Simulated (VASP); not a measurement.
Here is a VASP 6.6.1 calculation.

Contents of INCAR:

```
SYSTEM = TiW
PREC = Accurate ; ENCUT = 520
EDIFF = 1E-6 ; ISMEAR = 0
SIGMA = 0.1 ; LREAL = .FALSE.
LASPH = .TRUE. ; NELM = 100
ALGO = Fast ; ISIF = 2
LWAVE = .FALSE. ; LCHARG = .FALSE.
GGA = PS ; NBANDS = 20
```

File KPOINTS:

```
regular mesh
0
G
  14 14 8
  0 0 0
```

The input POSCAR:

```
TiW
1.0
    1.5569898537     -2.2699883985     -0.0246656997
    1.5569898537      2.2699883985      0.0246656997
    0.0000000000      0.0488811978      4.4997510692
Ti W
1 1
Direct
    0.0094119110      0.0094119110      0.0000000000
    0.4905880890      0.4905880890      0.5000000000
```

Potentials or basis: VASP PAW PBE potentials, release 64 (Ti_sv, W_sv).

Command:

```sh
$ cat potpaw_PBE.64/Ti_sv/POTCAR potpaw_PBE.64/W_sv/POTCAR > POTCAR
$ mpirun -np 1 vasp_std > vasp.out
```

**Question.** Estimate the largest force.

**Answer.** 0.355 eV/Å.

**Question.** What does it give for the band gap on the k mesh?

**Answer.** None (metal or under the smearing width).

**Question.** What does it give for the pressure?

**Answer.** -2.9 GPa.

Stress tensor (GPa, compression positive):
```
-1.40  0.00  0.00
 0.00 -3.29 -1.46
 0.00 -1.46 -4.14
```

Caveat: the PAW data sets were made with another functional, which shifts forces and pressure a little. Spin-orbit coupling is left out, which matters for the levels of W.

Cost: the PBEsol single point behind this (2 atoms in its input) needed 4.3 min of wall time on one MPI rank of Intel Xeon 6975P-C (Granite Rapids). The host was shared with other jobs.
